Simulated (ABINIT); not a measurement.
A run of ABINIT 10.8.3 (patched build) is set up as follows.

Contents of run.abi:

```
# Datasets: ground state, then fixed potential
ndtset 2

# Pseudopotentials
pp_dirpath "./"
pseudos "W.GGA_PBE-JTH.xml, O.GGA_PBE-JTH.xml"

# Structure
acell 3.80620475 3.80620475 3.80620475 Angstrom
rprim
     1.0000000000     0.0000000000     0.0000000000
     0.0000000000     1.0000000000     0.0000000000
     0.0000000000     0.0000000000     1.0000000000
ntypat 2
znucl 74 8
natom 4
typat 1 2 2 2
xcart
     0.0000000000     0.0000000000     0.0000000000
     3.5963422759     0.0000000000     0.0000000000
     0.0000000000     3.5963422759     0.0000000000
     0.0000000000     0.0000000000     3.5963422759

# Plane-wave basis
ecut 23.0
pawecutdg 45.0
pawxcdev 0
pawovlp 30

# Exchange and correlation
ixc -116133

# Bands and occupations
occopt 3
tsmear 0.05 eV

# SCF cycle
nstep 100

# Output
iomode 3
prtwf 0
prteig 0
prtebands 0
enunit 1
prtden1 1

# Dataset 1
kptopt1 1
ngkpt1 7 7 7
nshiftk1 1
shiftk1 0.0 0.0 0.0
nband1 20
tolvrs1 1.0e-9

# Dataset 2: bands along G-X-M-G-R-X
iscf2 -2
getden2 1
nband2 26
nbdbuf2 4
tolwfr2 1.0e-11
kptopt2 -5
ndivsm2 6
prteig2 1
prtvol2 -3
kptbounds2
     0.0000000000     0.0000000000     0.0000000000
     0.0000000000     0.5000000000     0.0000000000
     0.5000000000     0.5000000000     0.0000000000
     0.0000000000     0.0000000000     0.0000000000
     0.5000000000     0.5000000000     0.5000000000
     0.0000000000     0.5000000000     0.0000000000
```

Potentials or basis: JTH PAW PBE v2.0.

The run is started by

```bash
$ abinit run.abi > log 2>&1
```

Problem. Predict the pressure.

Solution. 0.0 GPa.

Problem. Estimate the band gap on the k mesh.

Solution. 0.60 eV, indirect (least direct gap 1.56 eV).

Levels at the corners of the path, in eV from the valence-band top:
| point | band 14 | band 15 | band 16 | band 17 | band 18 | band 19 |
| --- | --- | --- | --- | --- | --- | --- |
| Γ | -1.03 | -1.03 | -1.03 | 0.53 | 0.53 | 0.53 |
| X | -1.49 | -1.07 | -1.07 | 0.59 | 4.07 | 4.07 |
| M | -1.93 | -1.93 | -0.01 | 4.09 | 4.09 | 5.46 |
| Γ | -1.03 | -1.03 | -1.03 | 0.53 | 0.53 | 0.53 |
| R | 0.00 | 0.00 | 0.00 | 5.48 | 5.48 | 5.48 |
| X | -1.49 | -1.07 | -1.07 | 0.59 | 4.07 | 4.07 |

Caveat: the PAW data sets were made with another functional, which shifts forces and pressure a little; spin-orbit coupling is left out, which moves the levels of the heavy elements; the atomic spheres overlap. Expect the measured gap to be larger: semilocal functionals such as PBEsol lack the derivative discontinuity.

Run time: a run of the PBEsol band structure behind this (4 atoms in its input) took 72 s of wall time on one thread of Intel Xeon Platinum 8488C (Sapphire Rapids). The host was shared, so the time is rough.
